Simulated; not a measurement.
Input and command of a calculation (plane waves; scalar-relativistic PAW potentials unless the input names others):

```yaml
crystal:
  lattice:
    - [4.1595504344, 0.0, 0.0]
    - [0.0, 4.1595504344, 0.0]
    - [0.0, 0.0, 4.1595504344]
  atoms:
    - { symbol: Zr, position: [0.0, 0.0, 0.0] }
    - { symbol: Pb, position: [0.4625236969, 0.4625236969, 0.4625236969] }
    - { symbol: O, position: [0.5, 0.0, 0.0] }
    - { symbol: O, position: [0.0, 0.0, 0.5] }
    - { symbol: O, position: [0.0, 0.5, 0.0] }
basis:
  ecutwfc: "450 eV"
kpoints:
  mp_grid: { grid: [6, 6, 6] }
hamiltonian:
  xc: r2scan
  pseudopotentials: { kind: nc, accuracy: standard }
scf:
  occupations: { method: gaussian, width: 0.05 }
  n_extra_bands: 8
output:
  forces: true
  eigenvalues: true
  stress: true
```

```bash
dft run input.yaml --threads 1 --pin off --max-ram 2560MiB --backend cpu --events-out ev --progress --plain --runs-dir out
```

Abridged log:
```
Warning: basis.ecutwfc = 450 eV is below the records' recommended 1142.878222 eV, and the density's cutoff is lower with it unless basis.ecutrho_ratio is high enough to keep the records' density cutoff: compare with a run at a higher cutoff
Warning: hamiltonian.xc reads the kinetic-energy density τ on the library's norm-conserving files, and those of Zr, Pb, O were made for PBE. This build holds files of Zr, Pb, O that were made for r²SCAN, which a deck under this functional can read where it names no table (hamiltonian.pseudopotentials.accuracy or source), types no xc_functional and has no exact exchange, max_exx_coeff or level of output.embedding that keeps them out. To compare such runs, type hamiltonian.pseudopotentials: {kind: paw, frozen_core: stored} on both or, where PAW refuses one, {kind: nc, accuracy: standard}
Basis set: ecut = 450 eV, 1551 PW (Γ), exchange–correlation on 120×120×120 points (64 copies of the dense FFT grid, shifted against one another)
Bands: 30, of which v1, the nominal top of the filled ones, is band 22 counted from 1 (21 counted from 0)
Symmetry: 6 space group operations
k-points: 32 of 216 (time reversal used)
SCF iter   1: F=—  HF=-4672.222936 eV  |F-HF|=—  |Δ(HF+E_count)|=         —  Δρ=1.16e-1  dr2=4.65e0  dr2_τ=1.56e1  ethr=3.10e-3  ⟨swp⟩=6.2  Hψ=4341  notcnv=0  defer=3
SCF iter   2: F=—  HF=-4671.958578 eV  |F-HF|=—  |Δ(HF+E_count)|=   2.64e-1  Δρ=5.61e-2  dr2=1.40e0  dr2_τ=5.67e-1  ethr=3.10e-3  ⟨swp⟩=2.1  Hψ=1898  notcnv=0  defer=51
SCF iter   3: F=—  HF=-4671.787045 eV  |F-HF|=—  |Δ(HF+E_count)|=   1.72e-1  Δρ=2.52e-2  dr2=2.64e-1  dr2_τ=4.05e-1  ethr=3.10e-3  ⟨swp⟩=2.0  Hψ=1374  notcnv=0  defer=51
SCF iter   4: F=—  HF=-4671.748433 eV  |F-HF|=—  |Δ(HF+E_count)|=   3.86e-2  Δρ=4.66e-3  dr2=8.69e-3  dr2_τ=4.61e-3  ethr=6.00e-4  ⟨swp⟩=2.3  Hψ=1965  notcnv=0  defer=54
SCF iter   5: F=—  HF=-4671.750057 eV  |F-HF|=—  |Δ(HF+E_count)|=   1.62e-3  Δρ=7.46e-4  dr2=2.27e-4  dr2_τ=1.42e-4  ethr=1.97e-5  ⟨swp⟩=2.2  Hψ=1364  notcnv=0  defer=54
SCF iter   6: F=—  HF=-4671.750211 eV  |F-HF|=—  |Δ(HF+E_count)|=   1.54e-4  Δρ=2.19e-4  dr2=3.27e-5  dr2_τ=2.08e-5  ethr=5.17e-7  ⟨swp⟩=2.5  Hψ=1569  notcnv=0  defer=54
SCF iter   7: F=—  HF=-4671.750205 eV  |F-HF|=—  |Δ(HF+E_count)|=   6.41e-6  Δρ=3.18e-5  dr2=6.83e-7  dr2_τ=5.12e-7  ethr=7.43e-8  ⟨swp⟩=3.0  Hψ=1697  notcnv=0  defer=54
SCF iter   8: F=-4671.750205 eV  HF=-4671.750205 eV  |F-HF|=1.05e-8  |Δ(HF+E_count)|=   9.18e-8  Δρ=1.03e-5  dr2=5.18e-8  dr2_τ=4.51e-8  ethr=2.27e-10  ⟨swp⟩=12.1  Hψ=5353  notcnv=0
SCF 1 converged in 8 iterations: F = -4671.750205 eV  dr2 = 5.18e-8
SCF converged after 8 iterations
Free energy (F): -4671.750205 eV
Harris-Foulkes:  -4671.750205 eV  (|F-HF|=1.05e-8)
Internal energy: -4671.750205 eV  (E = F + TS)
E sigma→0 (E₀):  -4671.750205 eV
Fermi energy:    10.939507 eV
--- Forces (eV/Å), atoms counted from 1 ---
  atom   1  Zr    -0.39060268    -0.39060268    -0.39060268
  atom   2  Pb    -0.05516835    -0.05516835    -0.05516835
  atom   3  O     -0.10845553     0.27708626     0.27708626
  atom   4  O      0.27708626     0.27708626    -0.10845553
  atom   5  O      0.27708626    -0.10845553     0.27708626
--- Stress (GPa, compression-positive) ---
        3.107453       0.808259       0.808259
        0.808259       3.107453       0.808259
        0.808259       0.808259       3.107453
  P = ⅓ Tr σ = 3.1075 GPa (31.075 kbar)
```

Apart from outputs, the input differs from a reference run on usual settings in basis.ecutwfc: 500 → "450 eV"; scf.n_extra_bands: not typed → 8; hamiltonian.pseudopotentials: not typed → {"kind": "nc", "accuracy": "standard"}. The reference, at the same geometry (not necessarily relaxed), gave pressure 0.92 GPa, largest force 0.742 eV/Å, gap on the mesh 3.02 eV. This run converged in 8 SCF iterations (reference: 7) with a total energy on another zero, pressure 3.11 GPa, largest force 0.677 eV/Å, gap on the mesh 2.67 eV. Its cutoff is looser than usual. The Hamiltonian differs as well, so the change in the result can't be put down to that alone.

The run took 3.4 s on 1 thread of AMD EPYC 9R45 96-Core Processor (Zen 5), with other jobs on the host, peak memory 0.46 GiB.